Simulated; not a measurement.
The system is CuO (Tenorite).

```
Cu O
1.0
     2.34185   -1.71130    0.00000
     2.34185    1.71130    0.00000
    -0.85003    0.00000    5.05787
Cu O
2 2
Direct
  0.50000 0.00000 0.50000
  0.00000 0.50000 0.00000
  0.41840 0.58160 0.75000
  0.58160 0.41840 0.25000
```

Base run:

| Item | Value |
| --- | --- |
| Program | unnamed code |
| Functional | PBE |
| Potentials or basis | built-in PAW |
| Cutoff | 420 eV (not typed: the program's choice for these potentials) |
| k mesh | 10 × 10 × 5 |
| Occupations | fermi-dirac, width 0.05 eV |
| Spin | no spin polarisation |
| Hubbard terms | Cu d U = 4.5 eV |

Its results: band gap on the k mesh none (metal or under the smearing width); pressure 7.9 GPa; largest force 0.150 eV/Å.

The run is repeated on the same cell with these changes: functional from PBE to r2SCAN; cutoff from 420 eV (not typed: the program's choice for these potentials) to 500 eV (not typed: the program's choice for these potentials). What comes out?

Band gap on the k mesh none (metal or under the smearing width); pressure 0.6 GPa; largest force 0.176 eV/Å.

Caveats: the run has no spin polarisation; U without spin polarisation on a metal has little footing; the PAW data sets come from PBE, with cores solved anew for the run's functional, which leaves a small shift of forces and pressure (some runs).

Wall-clock times with 4 atoms in the input: PBE+U band structure, 11 s; r2SCAN+U band structure, 26 s. They ran on 2 threads of Arm Neoverse V1. Launch command: `dft run input.yaml --threads 2 --pin off --max-ram 5120MiB --backend cpu --events-out ev --progress --plain --runs-dir out`. Each time covers all that its run computed. The hosts were shared, so the times are rough. The program was a development build.
